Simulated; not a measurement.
Crystal: NiO2.

```
CELL_PARAMETERS angstrom
2.91215 0.00000 0.00000
-1.45608 2.52200 0.00000
0.00000 0.00000 10.55527
ATOMIC_POSITIONS crystal
Ni 0.00000 0.00000 0.50000
Ni 0.00000 0.00000 0.00000
O 0.33333 0.66667 0.58908
O 0.33333 0.66667 0.91092
O 0.66667 0.33333 0.41092
O 0.66667 0.33333 0.08908
```

The cell comes from a database or a generator and needn't be the stable form of this composition.

Base run:

```yaml
Program: an electronic-structure code
Functional: PBE
Potentials_or_basis: built-in PAW
Cutoff: "420 eV (not typed: the program's choice for these potentials)"
k_mesh: 9 × 9 × 2
Occupations: fermi-dirac, width 0.05 eV
Spin: collinear spin, ferromagnetic start
Starting_moments: "[0.75, 0.75, 0.0, 0.0, 0.0, 0.0] μB"
Fixed_moment: 1.5 μB
```

Its results: pressure -6.9 GPa; site moments Ni +0.44; O +0.13 μB; largest force 0.601 eV/Å.

Task: The run is repeated on the same cell with these changes: fixed moment from 1.5 μB to 2.5 μB; moments at the start from [0.75, 0.75, 0.0, 0.0, 0.0, 0.0] to [1.25, 1.25, 0.0, 0.0, 0.0, 0.0]. What comes out?

Result: Pressure -4.3 GPa; site moments Ni +0.69; O +0.24 μB; largest force 0.562 eV/Å.

Caveats: the total moment is fixed, so each spin has its own Fermi level; the thresholds are loose for stress.

Of two timed runs behind this (PBE single point; inputs of 6 atoms), the shorter needed 4.8 s of wall time and the longer 5.8 s, on 2 threads of Intel Xeon Platinum 8488C (Sapphire Rapids). Launch command: `dft run input.yaml --threads 2 --pin off --max-ram 5632MiB --backend cpu --events-out ev --progress --plain --runs-dir out`. The hosts were shared with other jobs. The program was a development build.
